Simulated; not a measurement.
## Charge transition levels of the Na on the Cd site in CdTe, term by term

Level of theory: DFT PBE, scalar-relativistic, plane waves, PAW. (420 eV cutoff, 2×2×2 k-mesh, shifted by half a step, Gaussian smearing of 0.01 eV, collinear spin in charge 0 alone)

Host crystal, relaxed:

```
Cd Te
1.0
     0.00000    3.30963    3.30963
     3.30963    0.00000    3.30963
     3.30963    3.30963    0.00000
Cd Te
1 1
Direct
  0.00000 0.00000 0.00000
  0.75000 0.75000 0.75000
```

The Na on the Cd site was set at (0.000, 0.000, 0.000) of the host cell, in a supercell of 32 sites (1160 Å³), relaxed at fixed cell in each charge q, from a start with the atoms near it displaced at random. The host's Kohn–Sham gap is 0.58 eV and its static dielectric constant 12.6 (mean). For each charge: the supercell's free energy over the neutral one with q electrons exchanged at the valence band top, F(q) − F(0) + qE_v; the image-charge term; and the term that aligns the potential far from the defect with the host's.

Spin-orbit coupling is left out, which matters for the bands and energies of heavy elements.

```tsv
q	F(q) − F(0) + qE_v (eV)	image charge (eV)	alignment (eV)
0	0.000	0.000	0.000
-1	-0.442	0.157	0.202
```

Problem. Add the terms and find the levels between neighbouring charges, ε(q/q′) = [A(q′) − A(q)]/(q − q′), with and without the two corrections.

Solution. A(q): 0.000 eV for 0, -0.083 eV for -1.
```
 level corrected (eV over E_v) uncorrected (eV)
(0/-1)                    -0.08             -0.44
```

As a check, a point charge in a simple cubic cell of this volume has q²αe²/(2εL) = 0.154 q² eV (e² = 14.40 eV Å, α = 2.837, L = 10.51 Å); the shape of the real cell can change it somewhat. The term grows as q², so it pushes donor levels down and acceptor levels up. The program doubts the alignment for q = -1, so levels beside it are uncertain by about that term.

Problem. Which of these charges is lowest with the Fermi level at the valence band top, at mid-gap and at the conduction band bottom?

Solution. The line A(q) + qE_F that lies lowest gives the charge: -1 at E_F = 0.00 eV, -1 at E_F = 0.29 eV, -1 at E_F = 0.58 eV. (0/-1) falls outside this Kohn–Sham gap, so the change of charge isn't reached within it; the real gap is usually wider and may hold a localised level, while a level that comes from a carrier in the host's bands only marks the band edge and moves with it. In charge 0 the cell has partly filled levels, from a carrier spread over the host's bands, a defect level that the small cell broadens into a band, or a degenerate defect level, so the levels beside it are doubtful. In charge 0 the extra carrier may sit in the host's bands, sampled away from their edge; a term of -0.08 eV would put the level beside it at that edge (it also undoes corrections that don't apply to a spread carrier) and isn't included above. Charges beyond those computed could lie lower near the band edges.

Problem. The neutral defect forms at 0.52 eV with atoms taken from and returned to the elements. What are the formation energies at those three Fermi levels, and what share of sites would hold the defect at 1200 K with E_F at mid-gap, if the host still stood at that temperature?

Solution. E_f = E_f(0) + A(q) + qE_F = 0.44, 0.15, -0.15 eV. With E_f this low the dilute formula fails: the defect would form in large numbers and pin the Fermi level, or these chemical potentials lie outside the host's range of stability. Both elements stand at their elemental potentials, a limit that the host or competing compounds often put out of reach. The small cell and the narrow Kohn–Sham gap leave errors of tenths of an eV or more.

Cost: 3 runs of about 93 core-minutes in all, on Intel Xeon Processor @ 2.70GHz (shared hosts).